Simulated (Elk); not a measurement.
# ZrS2 (P-3m1) in Elk: band structure with TB-mBJ

Aim: the band structure of ZrS2 with TB-mBJ.

All numbers are computed with Elk 11.2.3 (patched build); they aren't measurements. Logs are shortened: lines on timing, memory, paths and dates and some standing lists are left out, and cuts for length are marked.

**What was measured.**

“Stress-Tuned Optical Transitions in Layered 1T-MX2 (M= Hf, Zr, Sn; X= S, Se) Crystals”, 2022, arxiv:2210.12074 quotes, for a bulk crystal of ZrS2: band gap 1.68 eV (indirect).

The runs below are set against these values where they give the same quantity.

## (1) Starting point

It takes space group P-3m1 (No. 164, trigonal). Conventional cell: a = 3.691 Å, b = 3.691 Å, c = 6.041 Å, α = 90.00°, β = 90.00°, γ = 120.00°. Around Zr (site symmetry -3m) lie 6 S at 2.57 Å. Around S (site symmetry 3m) lie 3 Zr at 2.57 Å.

The cell is a database's computed one.

## (2) Band structure, TB-mBJ

elk.in

```
tasks
  0
  21

xctype
  100 208 12

rgkmax
  8.0

gmaxvr
  14.0

lmaxapw
  9

lmaxo
  8

nrmtscf
  1.5

nempty
  8

epsengy
  1e-05

maxscl
  80

stype
  3

swidth
  0.001837466

metagga
  .true.

plot1d
  8 80
  0.0 0.0 0.0
  0.5 0.0 0.0
  0.3333333333 0.3333333333 0.0
  0.0 0.0 0.0
  0.0 0.0 0.5
  0.5 0.0 0.5
  0.3333333333 0.3333333333 0.5
  0.0 0.0 0.5

sppath
  './'

avec
  6.97570204034 0.00000000000 0.00000000000
  -3.48785102017 6.04113517614 0.00000000000
  0.00000000000 0.00000000000 11.41598104667

atoms
  2
  'Zr.in'
  1
  0.0000000000 0.0000000000 0.0000000000   0.000 0.000 0.000
  'S.in'
  2
  0.3333333333 0.6666666667 0.2379099700   0.000 0.000 0.000
  0.6666666667 0.3333333333 0.7620900300   0.000 0.000 0.000

ngridk
  8 8 5
```

Zr.in

```
 'Zr'                                       : spsymb
 'zirconium'                                : spname
  -40.0000                                  : spzn
   166291.1793                              : spmass
  0.316228E-06    2.5100    45.9575    600    : rminsp, rmt, rmaxsp, nrmt
  14                                        : nstsp
   1   0   1   2.00000  T                   : nsp, lsp, ksp, occsp, spcore
   2   0   1   2.00000  T
   2   1   1   2.00000  T
   2   1   2   4.00000  T
   3   0   1   2.00000  T
   3   1   1   2.00000  T
   3   1   2   4.00000  T
   3   2   2   4.00000  T
   3   2   3   6.00000  T
   4   0   1   2.00000  F
   4   1   1   2.00000  F
   4   1   2   4.00000  F
   4   2   2   2.00000  F
   5   0   1   2.00000  F
   1                                        : apword
    0.1500   0  F                           : apwe0, apwdm, apwve
   0                                        : nlx
   5                                        : nlorb
   0   2                                    : lorbl, lorbord
    0.1500   0  F                           : lorbe0, lorbdm, lorbve
    0.1500   1  F
   1   2                                    : lorbl, lorbord
    0.1500   0  F                           : lorbe0, lorbdm, lorbve
    0.1500   1  F
   2   2                                    : lorbl, lorbord
    0.1500   0  F                           : lorbe0, lorbdm, lorbve
    0.1500   1  F
   0   2                                    : lorbl, lorbord
    0.1500   0  F                           : lorbe0, lorbdm, lorbve
   -2.0002   0  T
   1   2                                    : lorbl, lorbord
    0.1500   0  F                           : lorbe0, lorbdm, lorbve
   -1.1708   0  T
```

S.in

```
 'S'                                        : spsymb
 'sulphur'                                  : spname
  -16.0000                                  : spzn
   58450.91931                              : spmass
  0.500000E-06    2.1300    35.5775    400    : rminsp, rmt, rmaxsp, nrmt
   7                                        : nstsp
   1   0   1   2.00000  T                   : nsp, lsp, ksp, occsp, spcore
   2   0   1   2.00000  T
   2   1   1   2.00000  T
   2   1   2   4.00000  T
   3   0   1   2.00000  F
   3   1   1   2.00000  F
   3   1   2   2.00000  F
   1                                        : apword
    0.1500   0  F                           : apwe0, apwdm, apwve
   0                                        : nlx
  4    : nlorb
   0   2                                    : lorbl, lorbord
    0.1500   0  F                           : lorbe0, lorbdm, lorbve
    0.1500   1  F
   1   2                                    : lorbl, lorbord
    0.1500   0  F                           : lorbe0, lorbdm, lorbve
    0.1500   1  F
   0   2                                    : lorbl, lorbord
    0.1500   0  F                           : lorbe0, lorbdm, lorbve
   -0.6346   0  T
   2   2
    0.3000   0  F
    0.3000   1  F
```

Potentials or basis: APW+lo.

Command:

```console
OMP_NUM_THREADS=4 elk
```

INFO.OUT:

```text
┌─────────────────────────┐
│ Elk code version 11.2.3 │
└─────────────────────────┘

All units are atomic (Hartree, Bohr, etc.)

┌─────────────────────────────────────────────────┐
│ Ground-state run starting from atomic densities │
└─────────────────────────────────────────────────┘

Lattice vectors :
   6.975702040       0.000000000       0.000000000
  -3.487851020       6.041135176       0.000000000
   0.000000000       0.000000000       11.41598105

Reciprocal lattice vectors :
  0.9007244390      0.5200334973      -0.000000000
   0.000000000       1.040066995       0.000000000
   0.000000000      -0.000000000      0.5503850507

Unit cell volume      :    481.0826721
Brillouin zone volume :   0.5156082890

Muffin-tin inner radius fraction :   0.1000000000E-01

Nuclei treated as point charges

Species : 1 (Zr)
 parameters loaded from : Zr.in
 name : zirconium
 nuclear charge    :   -40.00000000
 electronic charge :    40.00000000
 atomic mass :    166291.1793
 muffin-tin radius :    2.510000000
 number of radial points in muffin-tin :   1797
 inner part over the whole radius :   0.9941217458E-02
 number on inner part of muffin-tin    :   1185
 approximate nuclear radius :   0.8202877663E-04
 number of mesh points to nuclear radius :    426
 atomic positions (lattice), magnetic fields (Cartesian) :
  1 :   0.00000000  0.00000000  0.00000000    0.00000000  0.00000000  0.00000000

Species : 2 (S)
 parameters loaded from : S.in
 name : sulphur
 nuclear charge    :   -16.00000000
 electronic charge :    16.00000000
 atomic mass :    58450.91931
 muffin-tin radius :    2.130000000
 number of radial points in muffin-tin :   1197
 inner part over the whole radius :   0.9891397314E-02
 number on inner part of muffin-tin    :    784
 approximate nuclear radius :   0.6195814986E-04
 number of mesh points to nuclear radius :    262
 atomic positions (lattice), magnetic fields (Cartesian) :
  1 :   0.33333333 -0.33333333  0.23790997    0.00000000  0.00000000  0.00000000
  2 :  -0.33333333  0.33333333 -0.23790997    0.00000000  0.00000000  0.00000000

Total number of atoms per unit cell :    3
Total muffin-tin volume :    147.1959518
 ratio of muffin-tin to unit cell volume :   0.3059681014

Spin treatment :
 spin-unpolarised

Number of Bravais lattice symmetries :   24
Number of crystal symmetries         :   12
Crystal has inversion symmetry
Real symmetric eigensolver will be used

k-point grid :      8     8     5
k-point offset :    0.000000000       0.000000000       0.000000000
k-point set is reduced with full crystal symmetry group
Total number of k-points :       40

Muffin-tin radius times maximum |G+k| :    8.000000000
 using average radius
Maximum |G+k| for APW functions       :    3.545051699
Maximum (1/2)|G+k|²                   :    6.283695773
Maximum |G| for potential and density :    16.00000000
Constant for pseudocharge density :   10
 order of it for each species :   17  17
 order of it for pair densities of each species (exact exchange by exxq0 0: 19) :   15  11
Radial integration step length :    1

G-vector grid sizes :     36    36    60
Number of G-vectors :    33245

Maximum angular momentum used for
 APW functions            :    9
 outer part of muffin-tin :    8
 inner part of muffin-tin :    2

Total nuclear charge    :   -72.00000000
Total core charge       :    48.00000000
Total valence charge    :    24.00000000
Total excess charge     :    0.000000000
Total electronic charge :    72.00000000

Effective Wigner radius, rₛ :    1.168421491

Number of empty states         :     24
Total number of valence states :     37
Total number of core states    :     48

Third-order local-orbitals added for an l without core states : T
Total number of local-orbitals :     43

Using Libxc version 7.0.0
Exchange-correlation functional :    100   208    12
 mgga_x_tb09; lda_c_pw
 gradient requirement :    6
 meta-GGA
 potential-only functional

Smearing type :    3
[... 16 lines left out ...]

Energies :
 Fermi                       :    -0.44938895025023
 sum of occupied eigenvalues :     -2771.1763623541
 electron kinetic            :      4691.3806778565
 core electron kinetic       :      4564.5074111622
 Coulomb                     :     -8915.4154488405
 Coulomb potential           :     -6953.6539468731
 nuclear-nuclear             :     -435.88534565794
 electron-nuclear            :     -10014.025924077
 Madelung                    :     -5438.5884754039
 xc potential                :     -508.90309333745
 exchange                    :      0.0000000000000
 correlation                 :      0.0000000000000
 electron entropic           :    -0.26364859634346E-06
 total energy                :     -4224.0347712476

Density of states at Fermi energy :   0.6461732230E-02
 (states/Hartree/unit cell)

Estimated indirect band gap :   0.3567420465E-01
 from k-point 1 to k-point 1
Estimated direct band gap   :   0.3567420465E-01
 at k-point 1

Charges :
 core                        :    48.00000000
 valence                     :    24.00000000
 interstitial                :    2.900380034
 muffin-tins (core leakage)
  species : 1 (Zr)
   atom 1                    :    38.04098200     (  0.5865549966E-06)
  species : 2 (S)
   atom 1                    :    15.52931899     (  0.2678304578E-04)
   atom 2                    :    15.52931899     (  0.2678304578E-04)
 total in muffin-tins        :    69.09961997
 total calculated charge     :    71.99959684
 total charge                :    72.00000000
 error                       :   0.4031599919E-03

Tran-Blaha '09 constant c :    1.416097133

┌─────────────────┐
│ Loop number : 2 │
└─────────────────┘

Energies :
 Fermi                       :    -0.44221014972620
 sum of occupied eigenvalues :     -2768.7223940837
 electron kinetic            :      4592.2689847757
 core electron kinetic       :      4476.3191212044
 Coulomb                     :     -8913.3933297998
 Coulomb potential           :     -6952.2718567314
 nuclear-nuclear             :     -435.88534565794
 electron-nuclear            :     -10011.349595521
 Madelung                    :     -5437.2574014341
 xc potential                :     -408.71952212802
 exchange                    :      0.0000000000000
 correlation                 :      0.0000000000000
 electron entropic           :    -0.46265385688964E-06
 total energy                :     -4321.1243454867

Density of states at Fermi energy :   0.1203966993E-01
 (states/Hartree/unit cell)

Estimated indirect band gap :   0.3315680856E-01
 from k-point 1 to k-point 1
Estimated direct band gap   :   0.3315680856E-01
 at k-point 1

Charges :
 core                        :    48.00000000
 valence                     :    24.00000000
 interstitial                :    2.932421165
 muffin-tins (core leakage)
  species : 1 (Zr)
   atom 1                    :    38.09912004     (  0.6061370428E-06)
  species : 2 (S)
   atom 1                    :    15.48422940     (  0.2728526349E-04)
   atom 2                    :    15.48422940     (  0.2728526349E-04)
 total in muffin-tins        :    69.06757884
 total calculated charge     :    71.99959566
 total charge                :    72.00000000
 error                       :   0.4043424781E-03

Tran-Blaha '09 constant c :    1.412443202

RMS change in Kohn-Sham potential (target) :    409.2856863     (   1000000.000    )
Absolute change in total energy (target)   :    97.08957424     (  0.1000000000E-05)

[... 37 loops left out; their totals and residuals stand in TOTENERGY.OUT and RMSDVS.OUT ...]

┌──────────────────┐
│ Loop number : 40 │
└──────────────────┘

Energies :
 Fermi                       :     0.19019653470122
 sum of occupied eigenvalues :     -2592.5749327061
 electron kinetic            :      4527.4532374223
 core electron kinetic       :      4435.3062261079
 Coulomb                     :     -8759.3066800168
 Coulomb potential           :     -6895.0259535581
 nuclear-nuclear             :     -435.88534565794
 electron-nuclear            :     -9759.7884954820
 Madelung                    :     -5311.7937032378
 xc potential                :     -225.00221657035
 exchange                    :      0.0000000000000
 correlation                 :      0.0000000000000
 electron entropic           :    -0.49950702775852E-09
 total energy                :     -4231.8534425950

Density of states at Fermi energy :   0.8568941074E-05
 (states/Hartree/unit cell)

Estimated indirect band gap :   0.5763861894E-01
 from k-point 2 to k-point 30
Estimated direct band gap   :   0.7592067735E-01
 at k-point 1

Charges :
 core                        :    48.00000000
 valence                     :    24.00000000
 interstitial                :    5.555251367
 muffin-tins (core leakage)
  species : 1 (Zr)
   atom 1                    :    37.57696600     (  0.4770908443E-05)
  species : 2 (S)
   atom 1                    :    14.43389132     (  0.1037928977E-03)
   atom 2                    :    14.43389132     (  0.1037928977E-03)
 total in muffin-tins        :    66.44474863
 total calculated charge     :    71.99958509
 total charge                :    72.00000000
 error                       :   0.4149061428E-03

Tran-Blaha '09 constant c :    1.251570050

RMS change in Kohn-Sham potential (target) :   0.7368701168E-02 (   1000000.000    )
Absolute change in total energy (target)   :   0.6856862456E-07 (  0.1000000000E-05)

Convergence targets achieved

┌──────────────────┐
│ Loop number : 41 │
└──────────────────┘

Energies :
 Fermi                       :     0.19019654568407
 sum of occupied eigenvalues :     -2592.5749319059
 electron kinetic            :      4527.4532345113
 core electron kinetic       :      4435.3062236556
 Coulomb                     :     -8759.3066805522
 Coulomb potential           :     -6895.0259533675
 nuclear-nuclear             :     -435.88534565794
 electron-nuclear            :     -9759.7884967646
 Madelung                    :     -5311.7937038685
 xc potential                :     -225.00221304966
 exchange                    :      0.0000000000000
 correlation                 :      0.0000000000000
 electron entropic           :    -0.49950613176301E-09
 total energy                :     -4231.8534460414

Density of states at Fermi energy :   0.8568924719E-05
 (states/Hartree/unit cell)

Estimated indirect band gap :   0.5763862595E-01
 from k-point 2 to k-point 30
Estimated direct band gap   :   0.7592068381E-01
 at k-point 1

Charges :
 core                        :    48.00000000
 valence                     :    24.00000000
 interstitial                :    5.555251365
 muffin-tins (core leakage)
  species : 1 (Zr)
   atom 1                    :    37.57696603     (  0.4770907918E-05)
  species : 2 (S)
   atom 1                    :    14.43389130     (  0.1037928978E-03)
   atom 2                    :    14.43389130     (  0.1037928978E-03)
 total in muffin-tins        :    66.44474864
 total calculated charge     :    71.99958509
 total charge                :    72.00000000
 error                       :   0.4149061968E-03

Tran-Blaha '09 constant c :    1.251570051

┌──────────────────────────────┐
│ Self-consistent loop stopped │
└──────────────────────────────┘

Warning : core states of species 2 leak from the muffin-tin :   0.1037928978E-03

Wrote STATE.OUT
```

Run time: 7.3 min. Hardware: 4 threads of Intel Xeon at 2.50GHz (Skylake/Cascade Lake), shared host; peak memory 0.36 GiB.

Results:

```yaml
Band_gap_on_the_k_mesh: 1.57 eV, indirect (least direct gap 2.07 eV)
Band_gap_along_the_path: 1.55 eV, indirect (least direct gap 2.07 eV)
```

Levels at the corners of the path, in eV from the valence-band top:
```
point  band 9  band 10  band 11  band 12  band 13  band 14  band 15  band 16
    Γ   -2.84    -0.18    -0.18    -0.04     2.03     2.03     2.94     5.11
    M   -2.44    -2.18    -1.51    -1.18     1.68     3.64     3.93     5.73
    K   -3.12    -1.86    -1.86    -1.40     2.71     3.56     3.56     5.15
    Γ   -2.84    -0.18    -0.18    -0.04     2.03     2.03     2.94     5.11
    A   -2.81    -1.37    -0.26    -0.26     2.01     2.01     3.26     5.36
    L   -2.62    -2.11    -1.01    -0.76     1.55     3.62     3.93     5.40
    H   -2.90    -1.74    -1.73    -1.73     2.80     3.39     3.39     5.56
    A   -2.81    -1.37    -0.26    -0.26     2.01     2.01     3.26     5.36
```

Caveat: this is a model potential without an energy functional, so only levels have meaning; some core charge leaks from the spheres.

## (3) Against experiment

Step 2. Measured gap of ZrS2: 1.68 eV (indirect; quoted in “Stress-Tuned Optical Transitions in Layered 1T-MX2 (M= Hf, Zr, Sn; X= S, Se) Crystals”, 2022, arxiv:2210.12074). This calculation gives 1.55 eV (-0.13 eV). Spin-orbit coupling on Zr is left out. The value is that of TB-mBJ, without temperature or zero-point motion. The cell is a database's relaxed one, not the measured one, which moves gaps too.
